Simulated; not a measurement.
Runs of the program on LaSe. Symmetry: Fm-3m, No. 225, cubic system. Conventional cell: a = 6.060 Å, b = 6.060 Å, c = 6.060 Å, α = 90.00°, β = 90.00°, γ = 90.00°. Around La (site symmetry m-3m) lie 6 Se at 3.03 Å. Se (site symmetry m-3m) has 6 La at 3.03 Å as nearest neighbours.

```tsv
task	level	spin	cell	points for each segment of the path	gap on the mesh (eV)	pressure (GPa)	relaxed volume (Å³/atom)
relaxation of cell and atoms	B3LYP	off	relaxed	-	none	0.0	(a)
band structure	HSE06	off	as given	4	none	0.6	-
relaxation of cell and atoms	PBEsol0	off	relaxed	-	none	0.0	27.27
single point	PBE0	SOC, no magnetisation	as given	-	none	0.6	-
```

Alike in all rows: potentials or basis built-in PAW; k mesh 4 × 4 × 4; cutoff (eV) 420; smearing fermi-dirac 0.05 eV; the mesh is coarse, so values aren't converged.

Task: Estimate the missing entries.

Result: (a) 29.42.

Caveats: all runs use coarse meshes; the magnetic or orbital state may not be the lowest; the PAW data sets come from PBE, with cores solved anew for the run's functional, which leaves a small shift of forces and pressure; the plane-wave basis is chosen anew once the cell has moved, so the energies of steps on either side of that aren't comparable (some runs); the thresholds are loose for stress (some runs); spin-orbit coupling is left out, which moves the levels of the heavy elements (some runs).

A k mesh can miss the band edges, and rows without SOC leave out spin-orbit coupling on La, Se.

A gap of «none» marks a metal or a gap under the smearing width.

Wall times with 2 atoms in the input: B3LYP cell relaxation, 39 s; PBEsol0 cell relaxation, 48 s; PBE0 single point with spin-orbit coupling, 71 s; HSE06 band structure, 88 s. They ran on 2 threads of Intel Xeon 6975P-C (Granite Rapids) or Intel Xeon Platinum 8488C (Sapphire Rapids). Each time covers all that its run computed. The hosts were shared, and the program was a development build.
